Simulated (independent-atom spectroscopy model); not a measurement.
MgSiN₂: calculated X-ray and electron spectroscopy data

Density 3.144 g/cm³ (from a cell in the Crystallography Open Database); formula mass 80.4 g/mol; mass fractions Mg 30.2 %, Si 34.9 %, N 34.8 %.

**X-ray fluorescence.** Simulated primary fluorescence of a thick homogeneous sample (Sherman equation, xraylib cascade cross sections); no secondary enhancement or detector response. Only a fixed set of main lines is modelled (Kα, Kβ; from Sc Lℓ, Lη, Lα, Lβ1-4,6,15, Lγ1-3; from Gd Mα and Mβ, which are rough), and Siegbahn partners within 80 eV are merged at their weighted mean. Lines under 1 keV or 0.3 % are left out.

Conditions: 17.479 keV photons, incidence 60°, take-off 40° from the surface.

| energy (keV) | assignment | relative intensity | depth (μm) |
| --- | --- | --- | --- |
| 1.254 | Mg Kα1,2 | 35.1 | 1.9 |
| 1.740 | Si Kα1,2 | 100.0 | 1.7 |
| 1.836 | Si Kβ1,3 | 3.2 | 1.9 |

The depth is the 1/e sampling depth of each line in this geometry.

**Photoelectron survey.** Peak areas are calculated for a homogeneous solid (computed cross sections, dipole angular factors, TPP-2M paths, tabulated binding energies of the elements, no chemical shifts). The TPP-2M gap parameter is set to 0, which shortens the paths if the solid is an insulator. At this photon energy non-dipole terms are ignored and TPP-2M is extrapolated. Listed are full shells bound by more than 14 eV, with kinetic energy above 150 eV and area above 1 % of the strongest (a doublet is listed only if both partners pass the cuts on binding and kinetic energy, and then whole if its stronger partner passes 1 %); Auger lines and the 2s levels of N, O and F are left out, and shallow levels are bands in real solids.

Conditions: photon energy 5414.7 eV, 45° between source and analyser.

```
binding energy (eV)  assignment  relative intensity
               88.6       Mg 2s                 4.5
               99.2    Si 2p3/2                 1.7
               99.8    Si 2p1/2                0.89
              149.7       Si 2s                 8.4
              401.6        N 1s                16.7
             1303.0       Mg 1s                62.9
             1839.0       Si 1s               100.0
```

**Electron mean free paths.** Calculated: TPP-2M for λ, Dirac partial waves of free atoms for elastic scattering, and the effective attenuation length L = λ(1 − 0.738 ω), ω being the single-scattering albedo. The TPP-2M gap parameter is set to 0, which shortens the paths if the solid is an insulator. Both formulas are extrapolated above 2 keV.

TPP-2M valence count per formula unit: 16; free-electron plasmon energy 22.8 eV.

```
energy (eV)  inelastic λ (nm)  elastic (nm)  transport (nm)  albedo  attenuation length (nm)
        100             0.554         0.273           0.596   0.482                    0.357
        200             0.744         0.409            1.30   0.364                    0.544
        500              1.33         0.738            4.43   0.231                     1.10
        700              1.70         0.934            7.24   0.190                     1.46
        878              2.01          1.10            10.2   0.165                     1.77
       1010              2.24          1.22            12.6   0.150                     1.99
       1200              2.56          1.40            16.6   0.134                     2.31
       8000              12.1          6.94             402   0.029                     11.9
```

**Core-loss edges.** Calculated core-loss signals from Born partial cross sections, each subshell integrated from its own tabulated edge; fine structure, white lines and giant resonances are missing. Listed are K, p, d and f edges from 35 to 3200 eV; where a pair is split by more than 0.35 of the window only the lower edge is given, and overlap of windows is ignored.

Conditions: 200 keV beam, collection semi-angle 50 mrad, window 50 eV.

```
edge (eV)  assignment  relative intensity  cross section (b)
       49     Mg L2,3               100.0             141000
       99     Si L2,3                44.4              62500
      402         N K                 3.0               2100
     1303        Mg K                0.12                171
     1839        Si K               0.053               74.9
```
